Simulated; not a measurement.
Theory: DFT, PBEsol, all-electron PAW with datasets made for the crystal, scalar-relativistic.

Fixed geometries (conventional cell, sites, source; prototypes and MP cells may be hypothetical) and settings:

CdTe: P3_121, a = 4.62 Å, b = 4.62 Å, c = 10.50 Å, α = 90.00°, β = 90.00°, γ = 120.00°; Cd 3a (0.000 0.494 0.667), Te 3b (0.000 0.497 0.167); MP-relaxed cell mp-1492; 9×9×4 k mesh, smearing 0.03 eV, no spin
HgTe: F-43m, a = 6.45 Å, b = 6.45 Å, c = 6.45 Å, α = 90.00°, β = 90.00°, γ = 90.00°; Hg 4a (0.000 0.000 0.000), Te 4c (0.250 0.250 0.250); COD 1539232, reported; 9×9×9 k mesh, smearing 0.05 eV, no spin
CdTe: F-43m, a = 6.56 Å, b = 6.56 Å, c = 6.56 Å, α = 90.00°, β = 90.00°, γ = 90.00°; Cd 4a (0.000 0.000 0.000), Te 4c (0.250 0.250 0.250); MP-relaxed cell mp-406; 7×7×7 k mesh, smearing 0.01 eV, no spin
TePt: R-3m, a = 3.97 Å, b = 3.97 Å, c = 20.77 Å, α = 90.00°, β = 90.00°, γ = 120.00°; Te 6c (0.000 0.000 0.905), Pt 6c (0.667 0.333 0.964); MP-relaxed cell mp-11693; 10×10×10 k mesh, smearing 0.08 eV, no spin
TlBiTe2: R-3m, a = 4.55 Å, b = 4.55 Å, c = 23.89 Å, α = 90.00°, β = 90.00°, γ = 120.00°; Tl 3b (0.667 0.333 0.833), Bi 3a (0.000 0.000 0.000), Te 6c (0.000 0.000 0.741); MP-relaxed cell mp-27438; 8×8×8 k mesh, smearing 0.03 eV, no spin

The contact density is the mean electron density over the nuclear volume; datasets are made for each crystal, so small differences are uncertain.

Semilocal functionals give too small gaps and can close them; gaps under 0.4 eV may also close off the mesh.

No spin–orbit coupling, which matters for the heavy atoms here.

The table gives the contact density at Te, relative to CdTe (P3_121).

| compound | Δρ(0) | gap |
| --- | --- | --- |
| CdTe (P3_121) | 0.00 e/Å³ | none |
| HgTe (F-43m) | +3.08 e/Å³ | none |
| CdTe (F-43m) | ? | 0.55 eV |
| TePt (R-3m) | ? | none |
| TlBiTe2 (R-3m) | +13.44 e/Å³ | 0.37 eV |

What belongs in the row "CdTe (F-43m)", column "Δρ(0)"?

-10.65 e/Å³.

Give the missing entry: row "TePt (R-3m)", column "Δρ(0)".

+21.31 e/Å³.

Run times: 5 timed runs behind this (inputs of 2 to 6 atoms) needed 14 to 83 s of wall time each (median 39 s), on 1 to 2 threads of Arm Neoverse V1 or Intel Xeon Platinum 8559C (Emerald Rapids), where recorded. Launch command of the longest: `dft run input.yaml --threads 1 --pin off --max-ram 4096MiB --backend cpu --events-out ev --progress --plain --runs-dir out`. Some hosts were shared with other jobs. The program was a development build.
